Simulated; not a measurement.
## WO₃ — field gradients at the nuclei

The cell is a computed structure from the Materials Project (it need not be an observed phase), taken as it stands.

Space group P-42_1m (No. 113); a = 7.5891, c = 3.8859 Å.

| site | Wyckoff | site symmetry | x | y | z |
| --- | --- | --- | --- | --- | --- |
| W | 4e | ..m | 0.7326 | 0.2326 | 0.0551 |
| O5 | 4e | ..m | 0.7453 | 0.2453 | 0.5110 |
| O9 | 8f | 1 | 0.2508 | 0.0051 | 0.0048 |

One atom of each set is listed.

Computed with an electronic-structure code: DFT, PBE, plane waves and PAW, scalar-relativistic, 420 eV cutoff, Γ-centred 3×3×5 k-points, Fermi–Dirac smearing 0.02 eV.

V_zz is the principal component of the electric field gradient with the largest magnitude, η = (V_xx − V_yy)/V_zz and C_Q = eQV_zz/h.

17O: I = 5/2, Q = -25.58 mb. Nuclear quadrupole moments: year-2017 set (Pyykkö).

(1) What field gradients does the calculation give at each kind of site?

## Answers

(1) 

| site | atoms | first shell | V_zz (10²¹ V/m²) | η | C_Q (MHz) |
| --- | --- | --- | --- | --- | --- |
| W | 4 | 6 O at 1.78–2.12 Å | 11.88 | 0.37 | – |
| O5 | 4 | 2 W at 1.78–2.12 Å, angle 172° | 2.78 | 0.22 | -1.72 |
| O9 | 8 | 2 W at 1.82–2.01 Å, angle 180° | 4.36 | 0.16 | -2.70 |

At O5 V_zz points along the line of its two bonds (within 9°).

W has no stable isotope with a ground-state quadrupole moment in the table, so no C_Q is given.

Without spin–orbit coupling the gradients at and beside W can be off by some per cent, at some sites by more.

Timing: the run behind this (16 atoms in its input) took 21 s (wall time) on one thread of Arm Neoverse V2. The command was `dft run input.yaml --threads 1 --pin off --max-ram 2560MiB --backend cpu --events-out ev --progress --plain --runs-dir out`. The host was shared with other jobs. The program was a development build.
